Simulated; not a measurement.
Straining TiHg

These are results of DFT r2SCAN, scalar-relativistic, plane waves, PAW, not measurements. (500 eV cutoff, 14×14×10 k-mesh, Gaussian smearing of 0.10 eV, no spin polarisation)

Reference structure (relaxed):

```xyz
2
Lattice="2.9849 0.0000 0.0000 0.0000 2.9849 0.0000 0.0000 0.0000 4.1086" Properties=species:S:1:pos:R:3 pbc="T T T"
Ti    1.4925    1.4925    2.0543
Hg    0.0000    0.0000    0.0000
```

Deformation: biaxial strain in the a-b plane, with the length and tilt of c and the atoms relaxed, all within the symmetry that the strain leaves. Energies are extrapolated to zero smearing. Stress is positive in compression, on the Cartesian axes of the cell above.

Spin–orbit coupling is left out, which can shift energies with elements as heavy as these.

Strains computed: -2.0, -1.0, +1.0, +2.0 %.

Question: At which strain does the energy stand 6.9 meV/atom over the relaxed crystal with σxx = -2.33, σyy = -2.33, σzz = 0.00 GPa?

Answer: +2.0 %.

Wall-clock times with 2 atoms in the input, where recorded: r2SCAN single point, 22 s; r2SCAN cell relaxation (4 runs), 2.3 to 3.6 min each. They ran on one thread (processor not recorded). This isn't a like-for-like benchmark. The program was a development build.
